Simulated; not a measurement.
**Will it converge? Ni**

We look at Ni: an experimental structure (space group Fm-3m), with 1 atom per cell. Source: COD entry 9011603; the sample's temperature and pressure aren't taken into account, and it need not be the stable phase.

```
Ni
1.0
     0.00000    1.74950    1.74950
     1.74950    0.00000    1.74950
     1.74950    1.74950    0.00000
Ni
1
Direct
  0.00000 0.00000 0.00000
```

Site labels below count the atoms in this order, from 1.

These are results of DFT, PBE, PAW, plane waves, scalar-relativistic in a development build ahead of 0.2.0, not measurements.

```
Plane-wave cutoff : 420 eV
k-point mesh      : 14×14×14 (Γ-centred)
Occupations       : Gaussian smearing, 0.05 eV
Spin              : collinear, starting moments Ni1 2.00 μB
```

Moments by site are taken inside atomic spheres; the rest lies between them.

The starting density is a sum of atomic densities. β is the mixing step of the charge; the magnetisation has a step of its own, which the program sets unless it is named.

A small moment in a metal is sensitive to the mesh and the smearing. With one magnetic atom in the cell its copies can only be parallel; orders in a larger cell may lie lower. Only one magnetic start was run, with no search, so the state need not be the lowest.

Default run: converged in 11 iterations, spin-polarised, site moments Ni1 0.63 μB, total 0.59 μB per cell, no gap on the k-mesh. The search for lower states is off, and runs that name a mixer don't switch to direct minimisation.

(1) What happens with Broyden, β 0.7, preconditioner Kerker scaled by the density of states (limit 100 iterations)?

(2) Outcome with Broyden, β 1.0, history 3, no preconditioner (limit 100 iterations)?

(3) Change to Broyden, β 1.5, history 8 (limit 100 iterations). Does it converge, and to what?

(4) Rank these settings by the iterations they needed, fewest first.
A. Broyden, β 1.0, history 3, no preconditioner
B. MSR1 mixing, preconditioner none
C. Broyden, β 0.7, preconditioner Kerker scaled by the density of states
D. Broyden, β 0.7, history 2, no preconditioner
E. Broyden, β 0.4, magnetisation mixing 1.6

## Answers

(1) Converged in 20 iterations: the same free energy.

(2) Converged in 31 iterations: the same free energy.

(3) Input refused. invalid value for `scf.mixing.beta`: must be finite and in (0, 1]; got 1.5

(4) B (11), E (19), C (20), D (26), A (31).

Timing: 6 of the runs behind this needed 1.4 to 3 s of wall time each (median 1.9 s), on 2 threads of Intel Xeon Platinum 8375C (Ice Lake). Launch command: `dft run input.yaml --threads 2 --pin off --max-ram 5120MiB --backend cpu --events-out ev --progress --plain --runs-dir out`. The hosts were shared with other jobs, which can slow a run.
